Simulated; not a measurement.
# GaN (F-43m): settings compared

The runs below take GaN through elastic constants, Born charges and dielectric tensor, band structure, with PBE, r2SCAN.

Everything below comes from runs of the program. Logs are shortened: lines on timing, memory, paths and dates and some standing lists are left out, and cuts for length are marked.

**Experimental background.**

A printed reference work, textbook reports, for a bulk crystal of GaN at 0 K: band gap 3.299 eV (direct).

The results are compared with them further down.

### 1 The structure

The structure is cubic, space group F-43m (No. 216). Conventional cell: a = 4.507 Å, b = 4.507 Å, c = 4.507 Å, α = 90.00°, β = 90.00°, γ = 90.00°. Ga (site symmetry -43m) has 4 N at 1.95 Å as nearest neighbours. N (site symmetry -43m) is surrounded by 4 Ga at 1.95 Å.

The cell is a database's computed one.

### 2 Elastic constants, PBE

input.yaml

```yaml
crystal:
  lattice:
    - [0.0, 2.2535006075, 2.2535006075]
    - [2.2535006075, 0.0, 2.2535006075]
    - [2.2535006075, 2.2535006075, 0.0]
  atoms:
    - { symbol: Ga, position: [0.0, 0.0, 0.0] }
    - { symbol: "N", position: [0.25, 0.25, 0.25] }
hamiltonian:
  xc: pbe
  pseudopotentials: { kind: paw }
kpoints:
  mp_grid: { grid: [7, 7, 7] }
scf:
  occupations: { method: fixed }
output:
  forces: true
  stress: true
elastic:
  mode: relaxed_ion
  stencil: two_point
```

Potentials or basis: built-in PAW.

Command:

```console
dft run input.yaml --threads 2 --pin off --max-ram 5632MiB --backend cpu --events-out ev --progress --plain --runs-dir out
```

What it wrote:

```text
Warning: RAYON_NUM_THREADS=2 ignored (pool sized by the plan → 2); use --threads N
Engine: dft, x86_64-unknown-linux-gnu
Pseudopotentials: kind: paw
Pseudopotential: Ga, paw, valence charge 13, recommended cutoff 420 eV (normal), Ga.paw
Pseudopotential: N, paw, valence charge 5, recommended cutoff 420 eV (normal), N.paw
Functional definition: PBE
  parameter kappa = 0.804
  parameter beta = 0.06672455060314922
  exchange = pbe_x(kappa = kappa, mu = beta*pi^2/3)
  correlation = pbe_c(beta = beta)
Crystal: 2 atoms, lattice volume = 22.888 Å³
Basis set: ecut = 420 eV, 459 PW (Γ), exchange–correlation on 48×48×48 points (8 copies of the dense FFT grid, shifted against one another)
Bands: 13, of which v1, the nominal top of the filled ones, is band 9 counted from 1 (8 counted from 0)
Symmetry: 24 space group operations
Space group: F-43m (ITA 216), of the structure as read, at distance tolerance 2.8e-5 Å
k-points: 20 of 343 (time reversal used)
Non-local potential: Ga, projectors of the file, l = 0: 2, l = 1: 2, l = 2: 3, l = 3: 1
Non-local potential: N, projectors of the file, l = 0: 2, l = 1: 2, l = 2: 1
PAW form: soft (Blöchl's): semilocal exchange-correlation on the pseudo side does not see the compensation charge
PAW one-centre angular grid: Ga, 590 points (default); XC on 64 Gauss nodes
PAW one-centre angular grid: N, 110 points (default); XC on 64 Gauss nodes
Initial density: superposition of atomic densities (neutral atoms: chi_scale 0, normalization atom), corrected by the library's trained network
Initial wavefunctions: pseudopotential atomic-orbital guess
Functional: x = pbe(κ = 0.804, μ = 0.2195149727645171), c = pbe(β = 0.06672455060314922)
SCF iter   1: F=—  HF=-4167.896626 eV  |F-HF|=—  |Δ(HF+E_count)|=         —  Δρ=6.13e-4  dr2=2.46e-5  ethr=1.77e-3  ⟨swp⟩=4.2  Hψ=1176  notcnv=0  defer=27
preconditioner: auto → none  [insulator: Δε(μ)=1.714 eV  Ē_g=18.753 eV  n_scr=8 (ndim 8)  ℏωp=32.9 eV  f_vac=0.001  ε∞_Penn≈4.1]
SCF iter   2: F=—  HF=-4167.896938 eV  |F-HF|=—  |Δ(HF+E_count)|=   3.12e-4  Δρ=3.26e-4  dr2=7.26e-6  ethr=1.37e-7  ⟨swp⟩=2.9  Hψ=663  notcnv=0  defer=40
SCF iter   3: F=—  HF=-4167.896979 eV  |F-HF|=—  |Δ(HF+E_count)|=   4.06e-5  Δρ=1.35e-4  dr2=1.40e-6  ethr=4.03e-8  ⟨swp⟩=2.0  Hψ=428  notcnv=0  defer=12
SCF iter   4: F=—  HF=-4167.896988 eV  |F-HF|=—  |Δ(HF+E_count)|=   9.00e-6  Δρ=3.71e-5  dr2=2.95e-7  ethr=7.79e-9  ⟨swp⟩=2.0  Hψ=440  notcnv=0
SCF iter   5: F=—  HF=-4167.896988 eV  |F-HF|=—  |Δ(HF+E_count)|=   2.34e-8  Δρ=1.67e-5  dr2=5.86e-8  ethr=1.64e-9  ⟨swp⟩=2.0  Hψ=440  notcnv=0
SCF iter   6: F=—  HF=-4167.896988 eV  |F-HF|=—  |Δ(HF+E_count)|=   1.60e-8  Δρ=6.34e-6  dr2=6.69e-9  ethr=3.25e-10  ⟨swp⟩=2.0  Hψ=419  notcnv=0
SCF iter   7: F=—  HF=-4167.896988 eV  |F-HF|=—  |Δ(HF+E_count)|=   1.54e-9  Δρ=1.50e-6  dr2=3.56e-10  ethr=3.72e-11  ⟨swp⟩=2.8  Hψ=422  notcnv=0
SCF iter   8: F=—  HF=-4167.896988 eV  |F-HF|=—  |Δ(HF+E_count)|=  6.64e-11  Δρ=1.64e-7  dr2=4.23e-12  ethr=1.98e-12  ⟨swp⟩=2.5  Hψ=412  notcnv=0
SCF iter   9: F=-4167.896988 eV  HF=-4167.896988 eV  |F-HF|=0.00e0  |Δ(HF+E_count)|=  9.09e-13  Δρ=1.01e-8  dr2=1.41e-14  ethr=1.00e-12  ⟨swp⟩=4.6  Hψ=1401  notcnv=0
SCF 1 converged in 9 iterations: F = -4167.896988 eV  dr2 = 1.41e-14
Crystal: 2 atoms, lattice volume = 22.842 Å³
Symmetry: 8 space group operations
k-points: 40 of 343 (time reversal used)
Initial density: handed on by an earlier stage of this run
Initial wavefunctions: those handed on with the density
iter 1 solved again at ethr=2.25e-7 eV; its pass at ethr=3.10e-3 eV (dr2=4.06e-5 eV) is discarded
SCF iter   1: F=—  HF=-4167.895423 eV  |F-HF|=—  |Δ(HF+E_count)|=         —  Δρ=4.13e-4  dr2=4.16e-5  ethr=2.25e-7  ⟨swp⟩=2.1  Hψ=2985  notcnv=0  defer=67
preconditioner: auto → none  [insulator: Δε(μ)=1.727 eV  Ē_g=18.773 eV  n_scr=8 (ndim 8)  ℏωp=33.0 eV  f_vac=0.002  ε∞_Penn≈4.1]
SCF iter   2: F=—  HF=-4167.895418 eV  |F-HF|=—  |Δ(HF+E_count)|=   4.79e-6  Δρ=2.15e-4  dr2=8.17e-6  ethr=2.25e-7  ⟨swp⟩=2.0  Hψ=862  notcnv=0  defer=16
SCF iter   3: F=—  HF=-4167.895414 eV  |F-HF|=—  |Δ(HF+E_count)|=   4.19e-6  Δρ=6.33e-5  dr2=5.73e-7  ethr=4.54e-8  ⟨swp⟩=2.0  Hψ=635  notcnv=0  defer=1
SCF iter   4: F=—  HF=-4167.895412 eV  |F-HF|=—  |Δ(HF+E_count)|=   1.38e-6  Δρ=1.69e-5  dr2=4.15e-8  ethr=3.18e-9  ⟨swp⟩=2.6  Hψ=902  notcnv=0  defer=1
SCF iter   5: F=—  HF=-4167.895412 eV  |F-HF|=—  |Δ(HF+E_count)|=   1.28e-8  Δρ=4.11e-6  dr2=1.49e-9  ethr=2.31e-10  ⟨swp⟩=2.0  Hψ=875  notcnv=0  defer=1
SCF iter   6: F=—  HF=-4167.895412 eV  |F-HF|=—  |Δ(HF+E_count)|=   1.30e-9  Δρ=2.40e-7  dr2=5.50e-12  ethr=8.28e-12  ⟨swp⟩=2.4  Hψ=831  notcnv=0  defer=1
[... 72 lines left out ...]
iter 1 solved again at ethr=1.27e-8 eV; its pass at ethr=3.10e-3 eV (dr2=2.28e-6 eV) is discarded
SCF iter   1: F=—  HF=-4167.896871 eV  |F-HF|=—  |Δ(HF+E_count)|=         —  Δρ=1.48e-4  dr2=2.32e-6  ethr=1.27e-8  ⟨swp⟩=1.1  Hψ=4178  notcnv=0  defer=3
preconditioner: auto → none  [insulator: Δε(μ)=1.709 eV  Ē_g=18.757 eV  n_scr=8 (ndim 8)  ℏωp=32.9 eV  f_vac=0.001  ε∞_Penn≈4.1]
SCF iter   2: F=—  HF=-4167.896874 eV  |F-HF|=—  |Δ(HF+E_count)|=   2.21e-6  Δρ=5.85e-5  dr2=2.69e-7  ethr=1.27e-8  ⟨swp⟩=2.0  Hψ=1388  notcnv=0  defer=3
SCF iter   3: F=—  HF=-4167.896874 eV  |F-HF|=—  |Δ(HF+E_count)|=   3.33e-8  Δρ=9.10e-6  dr2=7.22e-9  ethr=1.49e-9  ⟨swp⟩=2.7  Hψ=1528  notcnv=0  defer=3
SCF iter   4: F=—  HF=-4167.896874 eV  |F-HF|=—  |Δ(HF+E_count)|=   9.44e-9  Δρ=1.57e-6  dr2=4.35e-10  ethr=4.01e-11  ⟨swp⟩=2.8  Hψ=1415  notcnv=0  defer=3
SCF iter   5: F=—  HF=-4167.896874 eV  |F-HF|=—  |Δ(HF+E_count)|=  6.91e-11  Δρ=1.28e-6  dr2=3.62e-10  ethr=2.41e-12  ⟨swp⟩=2.0  Hψ=1408  notcnv=0  defer=3
SCF iter   6: F=—  HF=-4167.896874 eV  |F-HF|=—  |Δ(HF+E_count)|=  9.91e-11  Δρ=2.65e-7  dr2=1.19e-11  ethr=2.01e-12  ⟨swp⟩=2.3  Hψ=1049  notcnv=0  defer=3
SCF iter   7: F=—  HF=-4167.896874 eV  |F-HF|=—  |Δ(HF+E_count)|=    0.00e0  Δρ=5.36e-8  dr2=3.85e-13  ethr=6.61e-14 (applied; sched 1.00e-12)  ⟨swp⟩=2.6  Hψ=1241  notcnv=0  defer=3
SCF iter   8: F=-4167.896874 eV  HF=-4167.896874 eV  |F-HF|=9.09e-13  |Δ(HF+E_count)|=    0.00e0  Δρ=1.15e-8  dr2=9.51e-15  ethr=1.00e-12  ⟨swp⟩=4.0  Hψ=2807  notcnv=0
SCF 9 converged in 8 iterations: F = -4167.896874 eV  dr2 = 9.51e-15
relax step   2: F+E_penalty+E_count = -4167.89687374 eV  Δ(F+E_penalty+E_count) = -1.211e-5 eV  max|allowed force component| = 6.916e-8 eV/Å  Δτ_max = 0.0007 Å  (8 SCF iters, accepted)
iter 1 solved again at ethr=1.00e-12 eV; its pass at ethr=3.10e-3 eV (dr2=1.55e-12 eV) is discarded
SCF iter   1: F=—  HF=-4167.896871 eV  |F-HF|=—  |Δ(HF+E_count)|=         —  Δρ=1.84e-7  dr2=1.90e-12  ethr=1.00e-12  ⟨swp⟩=2.2  Hψ=4666  notcnv=0  defer=1
SCF iter   2: F=—  HF=-4167.896874 eV  |F-HF|=—  |Δ(HF+E_count)|=   2.85e-6  Δρ=1.10e-7  dr2=1.22e-12  ethr=1.05e-14 (applied; sched 1.00e-12)  ⟨swp⟩=3.0  Hψ=1934  notcnv=0  defer=1
SCF iter   3: F=—  HF=-4167.896874 eV  |F-HF|=—  |Δ(HF+E_count)|=  9.09e-13  Δρ=6.44e-8  dr2=2.47e-13  ethr=6.78e-15 (applied; sched 1.00e-12)  ⟨swp⟩=2.1  Hψ=1393  notcnv=0  defer=1
SCF iter   4: F=—  HF=-4167.896874 eV  |F-HF|=—  |Δ(HF+E_count)|=    0.00e0  Δρ=4.50e-8  dr2=1.13e-13  ethr=1.00e-12  ⟨swp⟩=3.3  Hψ=2302  notcnv=0
SCF iter   5: F=-4167.896874 eV  HF=-4167.896874 eV  |F-HF|=9.09e-13  |Δ(HF+E_count)|=  9.09e-13  Δρ=2.83e-8  dr2=4.05e-14  ethr=1.00e-12  ⟨swp⟩=3.0  Hψ=2240  notcnv=0
SCF 10 converged in 5 iterations: F = -4167.896874 eV  dr2 = 4.05e-14
SCF converged after 9 iterations
Free energy (F): -4167.896988 eV
Harris-Foulkes:  -4167.896988 eV  (|F-HF|=0.00e0)
Internal energy: -4167.896988 eV  (E = F + TS)
E sigma→0 (E₀):  -4167.896988 eV
Fermi energy:    9.651631 eV
--- Per-component energies (eV) ---
  E_band       = -5.635550
  E_kinetic    = 247.135525
  E_local      = -1949.961748  (includes V_loc(G=0)·N_el)
  E_nonlocal   = 474.316878
  E_hartree    = 897.127498
  E_xc         = -128.816057
  E_vxc        = -134.158943  (∫ρ·V_xc dr)
  E_paw        = -2120.264267  (= ΣΔE_a)
  E_vpaw       = -437.222393  (= ΣTr[D̂ρ^β])
  E_aug_tail   = 0.000139  (compensation charges beyond the density's cutoff)
  E_ewald      = -1587.434954
  E_smearing   = -0.000000  (= −TS)
  E_closure    = -0.000000  (closes the sum)
  Σ components = -4167.896988   (vs F -4167.896988, Δ=0.00e0)
--- Forces (eV/Å), atoms counted from 1 ---
  atom   1  Ga     0.00000000     0.00000000     0.00000000
  atom   2  N     -0.00000000     0.00000000    -0.00000000
  max |Σ_I F_I| component: 3.70e-17 eV/Å
--- Stress (GPa, compression-positive) ---
        5.001369      -0.000000      -0.000000
        0.000000       5.001369       0.000000
       -0.000000       0.000000       5.001369
  P = ⅓ Tr σ = 5.0014 GPa (50.014 kbar)
--- Band table (eV; the first three rows and the last of 20) ---
  k-point 0: bands = ["-6.2800", "-3.8373", "-3.8373", "-3.8373", "-3.5204", "-3.5204", "9.6516", "9.6516", "9.6516", "11.3678", "19.9615", "19.9615", "19.9615"]
  k-point 1: bands = ["-6.0671", "-3.8114", "-3.8114", "-3.7477", "-3.5221", "-3.5221", "7.8041", "9.4456", "9.4456", "12.7217", "19.1054", "20.2509", "20.2509"]
  k-point 2: bands = ["-5.6468", "-3.7677", "-3.7677", "-3.5098", "-3.5098", "-3.3037", "5.1313", "9.0266", "9.0266", "13.9222", "18.3352", "20.3807", "20.3807"]
  k-point 19: bands = ["-5.2361", "-3.7072", "-3.6446", "-3.5313", "-3.5017", "-1.6185", "3.8869", "5.5014", "6.8910", "15.6804", "17.7250", "19.9536", "21.3745"]
--- Elastic constants: 2 strain directions × 2 members + reference (group order 24) ---
  dense FFT box of the reference and of every strained cell: 24×24×24
  strains applied: 11, 23; error gains: componentwise 1.00 (the most a stress slope's error grows in a printed constant), spectral 1.73 (1 for all six strains in a standard setting)
  C = ∂σ_k/∂η_j (tension-positive GPa; Voigt order 11 22 33 23 13 12):
       274.778    154.008    154.008     -0.000      0.000      0.000
       154.008    274.778    154.008     -0.000      0.000     -0.000
       154.008    154.008    274.778     -0.000     -0.000      0.000
         0.000      0.000      0.000    150.260     -0.000     -0.000
         0.000      0.000      0.000      0.000    150.260     -0.000
        -0.000      0.000     -0.000      0.000     -0.000    150.260
  reference stress σ⁰ (GPa):     -5.001     -5.001     -5.001     -0.000      0.000      0.000
  C* (energy form; C + prestress term) asymmetry max|C*_kj − C*_jk| = 5.684e-14 GPa — a small one proves nothing (zero by symmetry where the batch's group is 432, −43m or m−3m); a large one is finite-difference/SCF noise where every solve meets its electron count
  moduli (Voigt/Reuss/Hill, GPa): K = 194.26/194.26/194.26   G = 114.31/94.19/104.25   E = 265.29   ν = 0.272
  mechanically stable: yes (min eigenvalue of sym C = 120.77 GPa)
  strain η (Voigt 11):  stress-route row diagonal C_11 = 274.78 GPa, energy-path curvature d²(F+E_count+ΔE)/dδ²/Ω₀ = 276.02 GPa
         δ    σ_11 (GPa)             F (eV)   n_scf  n_hpsi   n_pw
    -2.000e-3      -5.5535       -4167.8954122       8    9934    459   relax 0 steps, max|allowed force component| 1.87e-16 eV/Å
     2.000e-3      -4.4544       -4167.8982416       7    9006    459   relax 0 steps, max|allowed force component| 5.55e-17 eV/Å
  strain η (Voigt 23):  stress-route row diagonal C_44 = 150.26 GPa, energy-path curvature d²(F+E_count+ΔE)/dδ²/Ω₀ = 154.95 GPa
         δ    σ_23 (GPa)             F (eV)   n_scf  n_hpsi   n_pw
    -2.000e-3      -0.3005       -4167.8968737       5   13149    459   relax 3 steps, max|allowed force component| 1.57e-7 eV/Å
     2.000e-3       0.3005       -4167.8968737       5   13115    459   relax 2 steps, max|allowed force component| 6.92e-8 eV/Å
```

It took 23 s on 2 threads of Intel Xeon at 2.50GHz (Skylake/Cascade Lake), shared host; peak memory 0.35 GiB.

What came out:

* Free energy: -4167.8970 eV
* Pressure: 5.0 GPa
* Band gap on the k mesh: 1.72 eV, direct
* Elastic constants C11, C12, C44: 275, 154, 150 GPa
* Voigt bulk modulus: 194 GPa

Elastic tensor in Voigt notation (GPa, in the Cartesian axes of the cell as first typed):
```
275 154 154   0   0   0
154 275 154   0   0   0
154 154 275   0   0   0
  0   0   0 150   0   0
  0   0   0   0 150   0
  0   0   0   0   0 150
```

Caveat: the cell is more than 3 GPa from zero pressure, which shifts response properties; odd divisions of the mesh miss points on the zone boundary, where band edges often lie, so the gap on the mesh can be too wide; the pressure holds a Pulay correction of +0.5 GPa for the finite cutoff.

### 3 Born charges and dielectric tensor, PBE

input.yaml, as its differences from that of step 2:

```diff
@@ -12,3 +12,3 @@
 kpoints:
-  mp_grid: { grid: [7, 7, 7] }
+  mp_grid: { grid: [10, 10, 10] }
 scf:
@@ -16,6 +16,4 @@
 output:
-  forces: true
-  stress: true
-elastic:
-  mode: relaxed_ion
-  stencil: two_point
+  eigenvalues: true
+dielectric:
+  method: response
```

Potentials or basis: built-in PAW.

Command:

```console
dft run input.yaml --threads 2 --pin off --max-ram 5632MiB --backend cpu --events-out ev --progress --plain --runs-dir out
```

What it wrote:

```text
Warning: RAYON_NUM_THREADS=2 ignored (pool sized by the plan → 2); use --threads N
[... 9 set-up lines as earlier in the session ...]
Crystal: 2 atoms, lattice volume = 22.888 Å³
Basis set: ecut = 420 eV, 459 PW (Γ), exchange–correlation on 48×48×48 points (8 copies of the dense FFT grid, shifted against one another)
Bands: 13, of which v1, the nominal top of the filled ones, is band 9 counted from 1 (8 counted from 0)
[... 1 set-up line as earlier in the session ...]
k-points: 171 of 1000 (irreducible under 4 space group operations, time reversal used)
[... 8 set-up lines as earlier in the session ...]
SCF iter   1: F=—  HF=-4167.897807 eV  |F-HF|=—  |Δ(HF+E_count)|=         —  Δρ=6.27e-4  dr2=3.03e-5  ethr=1.77e-3  ⟨swp⟩=4.3  Hψ=10216  notcnv=0  defer=257
preconditioner: auto → none  [insulator: Δε(μ)=1.714 eV  Ē_g=18.752 eV  n_scr=8 (ndim 8)  ℏωp=32.9 eV  f_vac=0.001  ε∞_Penn≈4.1]
SCF iter   2: F=—  HF=-4167.898092 eV  |F-HF|=—  |Δ(HF+E_count)|=   2.85e-4  Δρ=3.33e-4  dr2=7.50e-6  ethr=1.68e-7  ⟨swp⟩=2.7  Hψ=5616  notcnv=0  defer=336
SCF iter   3: F=—  HF=-4167.898133 eV  |F-HF|=—  |Δ(HF+E_count)|=   4.12e-5  Δρ=1.35e-4  dr2=1.35e-6  ethr=4.16e-8  ⟨swp⟩=2.0  Hψ=3650  notcnv=0  defer=97
SCF iter   4: F=—  HF=-4167.898142 eV  |F-HF|=—  |Δ(HF+E_count)|=   8.93e-6  Δρ=3.04e-5  dr2=1.87e-7  ethr=7.50e-9  ⟨swp⟩=2.0  Hψ=3762  notcnv=0
SCF iter   5: F=—  HF=-4167.898142 eV  |F-HF|=—  |Δ(HF+E_count)|=   2.41e-9  Δρ=1.83e-5  dr2=6.89e-8  ethr=1.04e-9  ⟨swp⟩=2.0  Hψ=3762  notcnv=0
SCF iter   6: F=—  HF=-4167.898142 eV  |F-HF|=—  |Δ(HF+E_count)|=   1.43e-8  Δρ=6.34e-6  dr2=6.06e-9  ethr=3.83e-10  ⟨swp⟩=2.0  Hψ=2802  notcnv=0
SCF iter   7: F=—  HF=-4167.898142 eV  |F-HF|=—  |Δ(HF+E_count)|=   1.21e-9  Δρ=1.09e-6  dr2=1.57e-10  ethr=3.37e-11  ⟨swp⟩=2.4  Hψ=3238  notcnv=0
SCF iter   8: F=-4167.898142 eV  HF=-4167.898142 eV  |F-HF|=9.09e-13  |Δ(HF+E_count)|=  9.09e-12  Δρ=1.08e-7  dr2=1.26e-12  ethr=1.00e-12  ⟨swp⟩=3.8  Hψ=7240  notcnv=0
SCF 1 converged in 8 iterations: F = -4167.898142 eV  dr2 = 1.26e-12
NSCF: frozen V_eff on 2 k-points
DFPT response loops at Γ: preconditioner auto → none (the input reference at scf.mixing.eps_inf says where Resta's filter doesn't serve); β = 0.50; Broyden in place of MSR1
── the response to a field inside a basis, on 10×10×10 k-points: an SCF that follows is theirs, and a resumed run solves both again ──
Bands: 10, of which v1, the nominal top of the filled ones, is band 9 counted from 1 (8 counted from 0)
k-points: 110 of 1000 (irreducible under 6 space group operations, time reversal used)
[... 1 set-up line as earlier in the session ...]
Initial wavefunctions: pseudopotential atomic-orbital guess (no wavefunctions were taken with the density)
Eigensolver: Dense (110 Hₖ)
SCF iter   1: F=—  HF=-4167.901190 eV  |F-HF|=—  |Δ(HF+E_count)|=         —  Δρ=6.03e-4  dr2=1.75e-5  ethr=1.00e-1
preconditioner: auto → none  [insulator: Δε(μ)=2.042 eV  Ē_g=15.242 eV  n_scr=8 (ndim 8)  ℏωp=32.9 eV  f_vac=0.002  ε∞_Penn≈5.7]
SCF iter   2: F=—  HF=-4167.901202 eV  |F-HF|=—  |Δ(HF+E_count)|=   1.17e-5  Δρ=3.54e-4  dr2=8.96e-6  ethr=9.70e-8
SCF iter   3: F=—  HF=-4167.901209 eV  |F-HF|=—  |Δ(HF+E_count)|=   7.22e-6  Δρ=1.37e-4  dr2=3.89e-6  ethr=4.98e-8
SCF iter   4: F=-4167.901207 eV  HF=-4167.901207 eV  |F-HF|=1.07e-8  |Δ(HF+E_count)|=   1.74e-6  Δρ=2.17e-5  dr2=5.51e-8  ethr=2.16e-8
SCF 1 converged in 4 iterations: F = -4167.901207 eV  dr2 = 5.51e-8
DFPT response loops at Γ: mixed as the last ones told, above
SCF converged after 8 iterations
Free energy (F): -4167.898142 eV
Harris-Foulkes:  -4167.898142 eV  (|F-HF|=9.09e-13)
Internal energy: -4167.898142 eV  (E = F + TS)
E sigma→0 (E₀):  -4167.898142 eV
Fermi energy:    9.649842 eV
--- Per-component energies (eV) ---
  E_band       = -5.647149
  E_kinetic    = 247.130830
  E_local      = -1949.939453  (includes V_loc(G=0)·N_el)
  E_nonlocal   = 474.306729
  E_hartree    = 897.107894
  E_xc         = -128.820139
  E_vxc        = -134.163836  (∫ρ·V_xc dr)
  E_paw        = -2120.249188  (= ΣΔE_a)
  E_vpaw       = -437.197300  (= ΣTr[D̂ρ^β])
  E_aug_tail   = 0.000139  (compensation charges beyond the density's cutoff)
  E_ewald      = -1587.434954
  E_smearing   = -0.000000  (= −TS)
  E_closure    = 0.000000  (closes the sum)
  Σ components = -4167.898142   (vs F -4167.898142, Δ=0.00e0)
--- Band table (eV; the first three rows and the last of 171) ---
  k-point 0: bands = ["-6.2813", "-3.8373", "-3.8373", "-3.8373", "-3.5203", "-3.5203", "9.6498", "9.6498", "9.6498", "11.3667", "19.9613", "19.9613", "19.9613"]
  k-point 1: bands = ["-6.1723", "-3.8238", "-3.8238", "-3.7975", "-3.5216", "-3.5216", "8.5499", "9.5440", "9.5440", "12.2259", "19.4633", "20.1242", "20.1242"]
  k-point 2: bands = ["-5.8994", "-3.7925", "-3.7925", "-3.6314", "-3.5204", "-3.5204", "6.7404", "9.2814", "9.2814", "13.3060", "18.6829", "20.3847", "20.3847"]
  k-point 170: bands = ["-5.2391", "-3.7028", "-3.6555", "-3.5265", "-3.5048", "-1.6332", "3.8571", "5.6801", "6.7388", "15.9722", "17.7050", "19.6288", "21.3544"]
--- Dielectric response (ions clamped): 3 representative field directions + reference, inside a basis on a mesh of 1000 k-points (Σ response iterations 15) ---
  ε∞ (high-frequency dielectric tensor):
        5.964788    -0.000000     0.000000
       -0.000000     5.964788     0.000000
        0.000000     0.000000     5.964788
  Born effective charges Z* (e; rows j = field, columns β = displacement):
    site 0:
         2.67149    0.00000   -0.00000
         0.00000    2.67149    0.00000
        -0.00000    0.00000    2.67149
    site 1:
        -2.67149   -0.00000    0.00000
        -0.00000   -2.67149   -0.00000
         0.00000   -0.00000   -2.67149
  Z* charge neutrality: 6.470e-4 e pre-enforcement
  solved inside a basis spanned on kpoints, on 10×10×10 k-points, its susceptibility summed on 14×14×14: ε∞ is read to err by 1.8e-2, Z* by 1.4e-2 e (field_mesh: kpoints solves on kpoints); Z* is corrected for what the basis lacks
```

It took 46 s on 2 threads of Intel Xeon at 2.50GHz (Skylake/Cascade Lake), shared host; peak memory 0.53 GiB.

Results:

```
Free energy                             : -4167.8981 eV
Band gap on the k mesh                  : 1.72 eV, direct
Electronic dielectric tensor (diagonal) : 5.96
Born charges (mean of the diagonal)     : Ga +2.67; N -2.67 e
```

Electronic dielectric tensor:
```
5.96 0.00 0.00
0.00 5.96 0.00
0.00 0.00 5.96
```

Born effective charge tensors (e):
atom 1, Ga
```
2.67 0.00 0.00
0.00 2.67 0.00
0.00 0.00 2.67
```
atom 2, N
```
-2.67  0.00  0.00
 0.00 -2.67  0.00
 0.00  0.00 -2.67
```

[end of part 1 of 2]
